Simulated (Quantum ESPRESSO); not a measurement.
Crystal: TaF3.

```
Ta F
1.0
     3.90120    0.00000    0.00000
     0.00000    3.90120    0.00000
     0.00000    0.00000    3.90120
Ta F
1 3
Direct
  0.00000 0.00000 0.00000
  0.00000 0.00000 0.50000
  0.00000 0.50000 0.00000
  0.50000 0.00000 0.00000
```

Base run:

```yaml
Program: Quantum ESPRESSO 7.5
Functional: PBEsol
Potentials_or_basis: GBRV 1.5 PBEsol
Cutoff: 762 eV
Density_cutoff: 6095 eV
k_mesh: 7 × 7 × 7
Occupations: fermi-dirac, width 0.05 eV
Spin: no spin polarisation
Hubbard_terms: Ta d U = 3 eV
```

Its results: band gap on the k mesh none (metal or under the smearing width); pressure 22.2 GPa.

Question: The run is repeated on the same cell with these changes: hubbard terms from Ta d U = 3 eV to Ta d U = 2 eV. What comes out?

Answer: Band gap on the k mesh none (metal or under the smearing width); pressure 21.7 GPa.

Caveats: U without spin polarisation on a metal has little footing.

Not every run made on this cell is shown here.

Of two timed runs behind this (PBEsol+U single point; inputs of 4 atoms), the shorter took 23 s of wall time and the longer 24 s, on 2 MPI ranks of Arm Neoverse V1. Launch command: `OMP_NUM_THREADS=1 mpirun -n 2 pw.x -nk 2 -in pw.in > pw.out`. The hosts were shared, so the times are rough.
